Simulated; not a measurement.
**Co2Ge: properties at the relaxed cell**

The task here is to estimate one member of a computed series from the others.

Method: DFT PBEsol, scalar-relativistic, plane waves, PAW.

2 further runs of the same task are left out: 2 set aside as unsound or not needed.

## The starting structure

Symmetry: P6_3/mmc, No. 194, hexagonal system. Conventional cell: a = 3.947 Å, b = 3.947 Å, c = 4.932 Å, α = 90.00°, β = 90.00°, γ = 120.00°. Co (site symmetry -6m2) is surrounded by 5 Ge at 2.28 to 2.47 Å and 6 Co at 2.59 Å. Co (site symmetry -3m) is surrounded by 8 Co at 2.47 to 2.59 Å and 6 Ge at 2.59 Å. Ge (site symmetry -6m2) has 11 Co at 2.28 to 2.59 Å as nearest neighbours.

Coordinates:

```
Co Ge
1.0
     3.94742    0.00000    0.00000
    -1.97371    3.41856    0.00000
     0.00000    0.00000    4.93151
Co Ge
4 2
Direct
  0.66667 0.33333 0.25000
  0.00000 0.00000 0.50000
  0.00000 0.00000 0.00000
  0.33333 0.66667 0.75000
  0.33333 0.66667 0.25000
  0.66667 0.33333 0.75000
```

It goes back to an entry of the Materials Project.

It is the result of an earlier relaxation at this level (volume 11.09 Å³/atom; gap on the mesh: none (metal)).

The first run:

input.yaml reads:

```yaml
crystal:
  lattice:
    - [3.9075426495, 0.0, 0.0]
    - [-1.9537713248, 3.3840312009, 0.0]
    - [0.0, 0.0, 4.8816942269]
  atoms:
    - { symbol: Co, position: [0.6666666667, 0.3333333333, 0.25] }
    - { symbol: Co, position: [0.0, 0.0, 0.5] }
    - { symbol: Co, position: [0.0, 0.0, 0.0] }
    - { symbol: Co, position: [0.3333333333, 0.6666666667, 0.75] }
    - { symbol: Ge, position: [0.3333333333, 0.6666666667, 0.25] }
    - { symbol: Ge, position: [0.6666666667, 0.3333333333, 0.75] }
basis:
  ecutwfc: 420
kpoints:
  mp_grid: { grid: [12, 12, 8] }
hamiltonian:
  xc: pbesol
scf:
  occupations: { method: gaussian, width: 0.1 }
output:
  forces: true
  stress: true
  eigenvalues: true
relax:
  adjacent_minimum: "off"
  f_tol: 0.01
  max_steps: 30
  cell: { stress_tol: 0.1, fix: [volume] }
```

Started as:

```bash
$ dft run input.yaml --threads 1 --pin off --max-ram 2560MiB --backend cpu --events-out ev --progress --plain --runs-dir out
```

Among the steps run: The cell scaled to 0.97 of its volume; Point at V/V0 = 1.03; Point at V/V0 = 0.94; The cell scaled to 1.06 of its volume; Point at V/V0 = 0.91; Point at V/V0 = 1.10; Point at V/V0 = 0.88.

One of the session's tables, all rows but one given; the rest of the session is left out.

It belongs to the step «Energy against volume». 

```
volume (Å³/atom)  energy above the lowest point (meV/atom)  pressure (GPa)
           9.760                                     145.6           39.67
          10.093                                      76.8           27.06
          10.426                                      32.0           16.45
          10.759                                       7.5            7.52
          11.091                                       0.0            0.00
          11.424                                         ?               ?
          11.757                                      25.8          -11.65
          12.201                                      66.6          -17.43
```

Q: Estimate the row for volume (Å³/atom) = 11.424 from the others.

Worked estimate for «energy above the lowest point (meV/atom)». A straight line through the neighbours (11.091, 0.0) and (11.757, 25.8) gives 0.0 + (25.8 − 0.0) × (11.424 − 11.091) / (11.757 − 11.091) = 12.9; a parabola fitted to 4 rows on both sides gives 7.1.

**Answer.** energy above the lowest point (meV/atom): 6.9; pressure (GPa): -6.33. In «energy above the lowest point (meV/atom)» the line misses by +6.0 and the parabola by +0.2.

Caveats from the session: The final runs have no spin polarisation, so no magnetic state was tried and one may lie lower.

Wall times with 6 atoms in the input, where recorded: PBEsol fixed-volume relaxation (7 runs), 2 to 2.5 min each; PBEsol cell relaxation, 2.8 min. They ran on one thread of Arm Neoverse N1. The times give a sense of scale, and aren't a controlled comparison. The hosts were shared, and the program was a development build.
